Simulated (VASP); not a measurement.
# Al2Ru (I4/mmm) in VASP: a series of runs

The runs below take Al2Ru through single point, with PBE.

Everything below comes from runs of VASP 6.6.1. Logs are shortened: lines on timing, memory, paths and dates and some standing lists are left out, and cuts for length are marked.

**1. Starting point**

It takes space group I4/mmm (No. 139, tetragonal). Conventional cell: a = 3.121 Å, b = 3.121 Å, c = 8.444 Å, α = 90.00°, β = 90.00°, γ = 90.00°. Ru (site symmetry 4/mmm) is surrounded by 10 Al at 2.58 to 2.88 Å. Al (site symmetry 4mm) is surrounded by 5 Ru at 2.58 to 2.88 Å and 5 Al at 2.69 Å.

The cell comes from a database or a generator and needn't be the stable form of this composition.

**2. Single point, PBE**

INCAR reads:

```
PREC = Accurate
ENCUT = 350
EDIFF = 1E-6
ISMEAR = 1
SIGMA = 0.1
LREAL = F
LASPH = T
NELM = 100
ALGO = Normal
ISIF = 2
LWAVE = F
LCHARG = F
GGA = PE
ADDGRID = F
```

KPOINTS reads:

```
regular mesh
0
Gamma
  9 9 9
```

POSCAR reads:

```
Al2Ru
1.0
   -1.5604216200      1.5604216200      4.2218055900
    1.5604216200     -1.5604216200      4.2218055900
    1.5604216200      1.5604216200     -4.2218055900
Ru Al
1 2
Direct
    0.0000000000      0.0000000000      0.0000000000
    0.3407978100      0.3407978100      0.0000000000
    0.6592021900      0.6592021900      0.0000000000
```

Potentials or basis: VASP PAW PBE potentials, release 64 (Ru_pv, Al).

The run is started by

```
$ cat potpaw_PBE.64/Ru_pv/POTCAR potpaw_PBE.64/Al/POTCAR > POTCAR
$ mpirun -np 1 vasp_std > vasp.out
```

OUTCAR:

```text
PREC = Accurate
   ENCUT = 350
   EDIFF = 1E-6
   ISMEAR = 1
   LREAL = F
   LASPH = T
   NELM = 100
   ISIF = 2
   GGA = PE

 Found     75 irreducible k-points:

 Following reciprocal coordinates:
            Coordinates               Weight
  0.000000  0.000000  0.000000      1.000000
  0.111111  0.000000 -0.000000      8.000000
  0.222222  0.000000 -0.000000      8.000000
  0.333333  0.000000 -0.000000      8.000000
  0.444444  0.000000 -0.000000      8.000000
  0.111111  0.111111 -0.000000      8.000000
   k-points           NKPTS =     75   k-points in BZ     NKDIM =     75   number of bands    NBANDS=     14
   number of dos      NEDOS =    301   number of ions     NIONS =      3
   total plane-waves  NPLWV =  27000
   dimension x,y,z NGX =    30 NGY =   30 NGZ =   30
   dimension x,y,z NGXF=    60 NGYF=   60 NGZF=   60
   ions per type =               1   2
   NGX,Y,Z   is equivalent  to a cutoff of  10.47, 10.47, 10.47 a.u.
   NGXF,Y,Z  is equivalent  to a cutoff of  20.94, 20.94, 20.94 a.u.
 SYSTEM =  unknown system
   PREC   = accura    normal or accurate (medium, high low for compatibility)
   ISTART =      0    job   : 0-new  1-cont  2-samecut
   ICHARG =      2    charge: 1-file 2-atom 10-const
   ISPIN  =      1    spin polarized calculation?
   LNONCOLLINEAR =      F non collinear calculations
   LSORBIT =      F    spin-orbit coupling
   LASPH  =      T    aspherical Exc in radial PAW
   ENCUT  =  350.0 eV  25.72 Ry    5.07 a.u.   7.27  7.27  7.27*2*pi/ulx,y,z
   NELM   =    100;   NELMIN=  2; NELMDL= -5     # of ELM steps
   EDIFF  = 0.1E-05   stopping-criterion for ELM
   LREAL  =      F    real-space projection
   EDIFFG = 0.1E-04   stopping-criterion for IOM
   NSW    =      0    number of steps for IOM
   IBRION =     -1    ionic relax: 0-MD 1-quasi-New 2-CG
   NFREE  =      0    steps in history (QN), initial steepest desc. (CG)
   ISIF   =      2    stress and relaxation
   ISYM   =      2    0-nonsym 1-usesym 2-fastsym
   POTIM  = 0.5000    time-step for ionic-motion
   TEBEG  =    0.0;   TEEND  =   0.0 temperature during run
   PSTRESS=    0.0 pullay stress
   NELECT =      20.0000    total number of electrons
   NUPDOWN=      -1.0000    fix difference up-down
   EMIN   =  10.00;   EMAX   =-10.00  energy-range for DOS
   EFERMI =   0.00;   METHOD = LEGACY
   ISMEAR =     1;   SIGMA  =   0.10  broadening in eV -4-tet -1-fermi 0-gaus
   EFERMI_NEDOS =   21; number of points for ismear=-14 and -15
   IALGO  =     38    algorithm
   IMIX   =      4    mixing-type and parameters
     AMIX     =   0.40;   BMIX     =  1.00
     AMIX_MAG =   1.60;   BMIX_MAG =  1.00
  volume/ion in A,a.u.               =      13.71        92.49
  Fermi-wavevector in a.u.,A,eV,Ry     =   1.287471  2.432967 22.552766  1.657582
  Thomas-Fermi vector in A             =   2.419483
   LORBIT       =      0    0 simple, 1 ext, 2 COOP (PROOUT), +10 PAW based schemes
   GGA     = PE    functional components
   LHFCALC =     F    Hartree Fock is set to
   AEXX    =    0.0000 exact exchange contribution
   IVDW    =     0    specifies the selected vdW correction
   LEPSILON=     F    determine dielectric tensor
   LRPA    =     F    only Hartree local field effects (RPA)
 non-spin polarized calculation
 Methfessel and Paxton  Order N= 1 SIGMA  =   0.10
  energy-cutoff  :      350.00
  volume of cell :       41.12
 maximum number of plane-waves:       625
 NGX is ok and might be reduce to    30
   NGX = 15   NGY = 15   NGZ = 15

 number of electron      19.9999996 magnetization

 Free energy of the ion-electron system (eV)
  ---------------------------------------------------
  ext. energy  EPLUGINS =         0.00000000
  ---------------------------------------------------
  free energy    TOTEN  =       -18.69832529 eV

  energy without entropy =      -18.69860614  energy(sigma->0) =      -18.69841891

 E-fermi :  10.6811     XC(G=0): -11.9217

 val. band max:       10.6695299438   @ k =  -0.4444  -0.4444   0.1111
 cond. band min:      10.7469250776   @ k =  -0.3333   0.3333   0.3333
 fundamental gap:      0.0773951338
 Fermi energy:        10.6810541005

 k-point     1 :       0.0000    0.0000    0.0000
  band No.  band energies     occupation
      1     -32.0059      2.00000
      2     -32.0059      2.00000
      3     -31.9287      2.00000
      4      -0.3036      2.00000
      5       5.2032      2.00000
      6       6.8291      2.00000
      7       8.6306      2.00000
      8       8.6306      2.00000
      9       8.6406      2.00000
     10       9.6581      2.00000
     11      13.0213      0.00000
     12      15.2956      0.00000
     13      16.7635      0.00000
     14      16.7635      0.00000

 k-point     2 :       0.1111    0.0000   -0.0000
  band No.  band energies     occupation
      1     -32.0215      2.00000
      2     -32.0045      2.00000
      3     -31.9273      2.00000
      4      -0.0728      2.00000
      5       5.3042      2.00000
      6       6.9044      2.00000
      7       7.7548      2.00000
      8       8.6909      2.00000
      9       9.2988      2.00000
     10       9.4179      2.00000
     11      13.0927      0.00000
     12      14.3572      0.00000
     13      15.8434      0.00000
     14      16.5409      0.00000
[... 37 lines left out ...]
      1     -32.1347      2.00000
      2     -31.9950      2.00000
      3     -31.9168      2.00000
      4       2.9925      2.00000
      5       4.4947      2.00000
      6       6.0852      2.00000
      7       7.5350      2.00000
      8       8.0508      2.00000
      9       8.1062      2.00000
     10       9.1797      2.00000
     11      11.2656     -0.00000
     12      13.7081      0.00000
     13      15.6030      0.00000
     14      17.4961      0.00000

 k-point     6 :       0.1111    0.1111   -0.0000
  band No.  band energies     occupation
      1     -32.0207      2.00000
      2     -32.0198      2.00000
      3     -31.9261      2.00000
      4       0.2088      2.00000
      5       5.2494      2.00000
      6       6.9736      2.00000
      7       7.7633      2.00000
      8       8.2013      2.00000
      9       9.1483      2.00000
     10       9.6346      2.00000
     11      13.4886      0.00000
     12      14.0578      0.00000
     13      14.7265      0.00000
     14      16.4777      0.00000

 [... further k-points ...]

------------------------ aborting loop because EDIFF is reached ----------------------------------------

  FORCE on cell =-STRESS in cart. coord.  units (eV):
  Direction    XX          YY          ZZ          XY          YZ          ZX
  --------------------------------------------------------------------------------------
  -------------------------------------------------------------------------------------
  Total        0.9502236      0.9502236      0.6692899      0.0000000     -0.0000000     -0.0000000
  in kB       37.0249300     37.0249300     26.0785055      0.0000000     -0.0000000     -0.0000000
  external PRESSURE =      33.3761218 kB  Pullay stress =       0.0000000 kB

 VOLUME and BASIS-vectors are now :
 -----------------------------------------------------------------------------
  energy-cutoff  :      350.00
  volume of cell :       41.12
      direct lattice vectors                 reciprocal lattice vectors
    -1.560421620  1.560421620  4.221805590     0.000000000  0.320426219  0.118432739
     1.560421620 -1.560421620  4.221805590     0.320426219  0.000000000  0.118432739
     1.560421620  1.560421620 -4.221805590     0.320426219  0.320426219  0.000000000

 POSITION                                       TOTAL-FORCE (eV/Angst)
 -----------------------------------------------------------------------------------
      0.00000      0.00000      0.00000        -0.000000     -0.000000     -0.000000
      0.00000      0.00000      2.87756         0.000000      0.000000     -0.050085
      0.00000      0.00000      5.56605        -0.000000     -0.000000      0.050085
 -----------------------------------------------------------------------------------
    total drift:                               -0.000000     -0.000000      0.000000

  FREE ENERGIE OF THE ION-ELECTRON SYSTEM (eV)
  ---------------------------------------------------
  free  energy   TOTEN  =       -18.6983252877 eV

  energy  without entropy=      -18.6986061442  energy(sigma->0) =      -18.69841891
```

OSZICAR:

```text
N       E                     dE             d eps       ncg     rms          rms(c)
DAV:   1     0.630719667886E+02    0.63072E+02   -0.90613E+03  2628   0.957E+02
DAV:   2    -0.182280898573E+02   -0.81300E+02   -0.79322E+02  2448   0.244E+02
DAV:   3    -0.195405173481E+02   -0.13124E+01   -0.13015E+01  2628   0.312E+01
DAV:   4    -0.195508320458E+02   -0.10315E-01   -0.10314E-01  2550   0.281E+00
DAV:   5    -0.195510323468E+02   -0.20030E-03   -0.20030E-03  2662   0.355E-01    0.128E+01
DAV:   6    -0.190293474033E+02    0.52168E+00   -0.74709E+00  2226   0.249E+01    0.369E+00
DAV:   7    -0.187490710001E+02    0.28028E+00   -0.17847E+00  2250   0.121E+01    0.274E+00
DAV:   8    -0.187011932651E+02    0.47878E-01   -0.11708E-01  2322   0.351E+00    0.509E-01
DAV:   9    -0.186985096372E+02    0.26836E-02   -0.41798E-03  2624   0.480E-01    0.236E-01
DAV:  10    -0.186983792259E+02    0.13041E-03   -0.14437E-03  2352   0.369E-01    0.736E-02
DAV:  11    -0.186983297263E+02    0.49500E-04   -0.41585E-04  2280   0.201E-01    0.406E-02
DAV:  12    -0.186983257962E+02    0.39301E-05   -0.17668E-05  2508   0.428E-02    0.763E-03
DAV:  13    -0.186983252877E+02    0.50853E-06   -0.10103E-06  1212   0.778E-03
   1 F= -.18698325E+02 E0= -.18698419E+02  d E =0.280857E-03
```

Run time: 25 s. Hardware: 1 thread of Intel Xeon 6975P-C (Granite Rapids), shared host; peak memory 0.17 GiB.

These settings aren't checked as converged: the numbers below hold their error.

What came out:

```
Free energy            : -18.6983 eV
Pressure               : 3.3 GPa
Largest force          : 0.050 eV/Å
Band gap on the k mesh : none (metal or under the smearing width)
```

**3. Single point, PBE**

INCAR: that of step 2 with these lines changed.

```diff
@@ -1,3 +1,3 @@
 PREC = Accurate
-ENCUT = 350
+ENCUT = 450
 EDIFF = 1E-6
```

KPOINTS is that of step 2.

POSCAR is that of step 2.

Potentials or basis: VASP PAW PBE potentials, release 64 (Ru_pv, Al).

The run is started by

```
$ cat potpaw_PBE.64/Ru_pv/POTCAR potpaw_PBE.64/Al/POTCAR > POTCAR
$ mpirun -np 1 vasp_std > vasp.out
```

Run time: 35 s. Hardware: 1 thread of Intel Xeon 6975P-C (Granite Rapids), shared host; peak memory 0.21 GiB.

The run converged, but some of its settings lie outside the range that counts as converged, so its numbers aren't taken as properties of the crystal.

What came out:

| Item | Value |
| --- | --- |
| Free energy | -18.7040 eV |
| Pressure | 3.9 GPa |
| Largest force | 0.048 eV/Å |
| Band gap on the k mesh | none (metal or under the smearing width) |

**4. Single point, PBE**

INCAR: that of step 3 with these lines changed.

```diff
@@ -4,3 +4,3 @@
 ISMEAR = 1
-SIGMA = 0.1
+SIGMA = 0.4
 LREAL = F
```

KPOINTS is that of step 3.

POSCAR is that of step 3.

The run is started by

```
$ cat potpaw_PBE.64/Ru_pv/POTCAR potpaw_PBE.64/Al/POTCAR > POTCAR
$ mpirun -np 1 vasp_std > vasp.out
```

Wall time 32 s (1 thread of Intel Xeon 6975P-C (Granite Rapids), shared host); peak memory 0.21 GiB.

The run converged, but some of its settings lie outside the range that counts as converged, so its numbers aren't taken as properties of the crystal.

What came out:

- Free energy: -18.6959 eV
- Pressure: 3.9 GPa
- Largest force: 0.058 eV/Å
- Band gap on the k mesh: none (metal or under the smearing width)

**5. Single point, PBE**

INCAR: that of step 4 with these lines changed.

```diff
@@ -4,3 +4,3 @@
 ISMEAR = 1
-SIGMA = 0.4
+SIGMA = 0.2
 LREAL = F
```

KPOINTS is that of step 4.

POSCAR is that of step 4.

Potentials or basis: VASP PAW PBE potentials, release 64 (Ru_pv, Al).

The run is started by

```
$ cat potpaw_PBE.64/Ru_pv/POTCAR potpaw_PBE.64/Al/POTCAR > POTCAR
$ mpirun -np 1 vasp_std > vasp.out
```

OUTCAR:

```text
PREC = Accurate
   ENCUT = 450
   EDIFF = 1E-6
   ISMEAR = 1
   LREAL = F
   LASPH = T
   NELM = 100
   ISIF = 2
   GGA = PE

 Found     75 irreducible k-points:

 Following reciprocal coordinates:
            Coordinates               Weight
  0.000000  0.000000  0.000000      1.000000
  0.111111  0.000000 -0.000000      8.000000
  0.222222  0.000000 -0.000000      8.000000
  0.333333  0.000000 -0.000000      8.000000
  0.444444  0.000000 -0.000000      8.000000
  0.111111  0.111111 -0.000000      8.000000
   k-points           NKPTS =     75   k-points in BZ     NKDIM =     75   number of bands    NBANDS=     14
   number of dos      NEDOS =    301   number of ions     NIONS =      3
   total plane-waves  NPLWV =  46656
   dimension x,y,z NGX =    36 NGY =   36 NGZ =   36
   dimension x,y,z NGXF=    72 NGYF=   72 NGZF=   72
   ions per type =               1   2
   NGX,Y,Z   is equivalent  to a cutoff of  12.56, 12.56, 12.56 a.u.
   NGXF,Y,Z  is equivalent  to a cutoff of  25.13, 25.13, 25.13 a.u.
 SYSTEM =  unknown system
   PREC   = accura    normal or accurate (medium, high low for compatibility)
   ISTART =      0    job   : 0-new  1-cont  2-samecut
   ICHARG =      2    charge: 1-file 2-atom 10-const
   ISPIN  =      1    spin polarized calculation?
   LNONCOLLINEAR =      F non collinear calculations
   LSORBIT =      F    spin-orbit coupling
   LASPH  =      T    aspherical Exc in radial PAW
   ENCUT  =  450.0 eV  33.07 Ry    5.75 a.u.   8.24  8.24  8.24*2*pi/ulx,y,z
   NELM   =    100;   NELMIN=  2; NELMDL= -5     # of ELM steps
   EDIFF  = 0.1E-05   stopping-criterion for ELM
   LREAL  =      F    real-space projection
   EDIFFG = 0.1E-04   stopping-criterion for IOM
   NSW    =      0    number of steps for IOM
   IBRION =     -1    ionic relax: 0-MD 1-quasi-New 2-CG
   NFREE  =      0    steps in history (QN), initial steepest desc. (CG)
   ISIF   =      2    stress and relaxation
   ISYM   =      2    0-nonsym 1-usesym 2-fastsym
   POTIM  = 0.5000    time-step for ionic-motion
   TEBEG  =    0.0;   TEEND  =   0.0 temperature during run
   PSTRESS=    0.0 pullay stress
   NELECT =      20.0000    total number of electrons
   NUPDOWN=      -1.0000    fix difference up-down
   EMIN   =  10.00;   EMAX   =-10.00  energy-range for DOS
   EFERMI =   0.00;   METHOD = LEGACY
   ISMEAR =     1;   SIGMA  =   0.20  broadening in eV -4-tet -1-fermi 0-gaus
[... 24 lines left out ...]

 Free energy of the ion-electron system (eV)
  ---------------------------------------------------
  ext. energy  EPLUGINS =         0.00000000
  ---------------------------------------------------
  free energy    TOTEN  =       -18.70300525 eV

  energy without entropy =      -18.70633237  energy(sigma->0) =      -18.70411429

 E-fermi :  10.6765     XC(G=0): -11.9216

 val. band max:       10.6642288489   @ k =  -0.4444  -0.4444   0.1111
 cond. band min:      10.7420283545   @ k =  -0.3333   0.3333   0.3333
 fundamental gap:      0.0777995056
 Fermi energy:        10.6765241326

 k-point     1 :       0.0000    0.0000    0.0000
  band No.  band energies     occupation
      1     -32.0163      2.00000
      2     -32.0163      2.00000
      3     -31.9365      2.00000
      4      -0.3031      2.00000
      5       5.2009      2.00000
      6       6.8237      2.00000
      7       8.6264      2.00000
      8       8.6264      2.00000
      9       8.6391      2.00000
     10       9.6514      2.00000
     11      13.0188     -0.00000
     12      15.2919      0.00000
     13      16.7595      0.00000
     14      16.7595      0.00000
[... 71 lines left out ...]
      1     -32.0309      2.00000
      2     -32.0299      2.00000
      3     -31.9336      2.00000
      4       0.2092      2.00000
      5       5.2473      2.00000
      6       6.9681      2.00000
      7       7.7602      2.00000
      8       8.1976      2.00000
      9       9.1419      2.00000
     10       9.6320      2.00000
     11      13.4856     -0.00000
     12      14.0551     -0.00000
     13      14.7245      0.00000
     14      16.4734      0.00000

 [... further k-points ...]

------------------------ aborting loop because EDIFF is reached ----------------------------------------

  FORCE on cell =-STRESS in cart. coord.  units (eV):
  Direction    XX          YY          ZZ          XY          YZ          ZX
  --------------------------------------------------------------------------------------
  -------------------------------------------------------------------------------------
  Total        1.0859350      1.0859350      0.8345781      0.0000000     -0.0000000      0.0000000
  in kB       42.3128498     42.3128498     32.5188670      0.0000000     -0.0000000      0.0000000
  external PRESSURE =      39.0481889 kB  Pullay stress =       0.0000000 kB

 VOLUME and BASIS-vectors are now :
 -----------------------------------------------------------------------------
  energy-cutoff  :      450.00
  volume of cell :       41.12
      direct lattice vectors                 reciprocal lattice vectors
    -1.560421620  1.560421620  4.221805590     0.000000000  0.320426219  0.118432739
     1.560421620 -1.560421620  4.221805590     0.320426219  0.000000000  0.118432739
     1.560421620  1.560421620 -4.221805590     0.320426219  0.320426219  0.000000000

 POSITION                                       TOTAL-FORCE (eV/Angst)
 -----------------------------------------------------------------------------------
      0.00000      0.00000      0.00000         0.000000      0.000000     -0.000000
      0.00000      0.00000      2.87756        -0.000000     -0.000000     -0.054982
      0.00000      0.00000      5.56605         0.000000      0.000000      0.054982
 -----------------------------------------------------------------------------------
    total drift:                                0.000000     -0.000000      0.000000

  FREE ENERGIE OF THE ION-ELECTRON SYSTEM (eV)
  ---------------------------------------------------
  free  energy   TOTEN  =       -18.7030052466 eV

  energy  without entropy=      -18.7063323668  energy(sigma->0) =      -18.70411429
```

Wall time 33 s (1 thread of Intel Xeon 6975P-C (Granite Rapids), shared host); peak memory 0.21 GiB.

These settings aren't checked as converged: the numbers below hold their error.

Results:

| Quantity | Value |
| --- | --- |
| Free energy | -18.7030 eV |
| Pressure | 3.9 GPa |
| Largest force | 0.055 eV/Å |
| Band gap on the k mesh | none (metal or under the smearing width) |

**6. The reference run**

An earlier run on the cell as given: functional PBE; potentials or basis VASP PAW PBE potentials, release 64 (Ru_pv, Al); cutoff 520 eV; k mesh 12 × 12 × 12; occupations fermi-dirac, width 0.05 eV; no spin polarisation.

- Pressure: 3.9 GPa
- Largest force: 0.055 eV/Å
- Band gap on the k mesh: none (metal or under the smearing width)
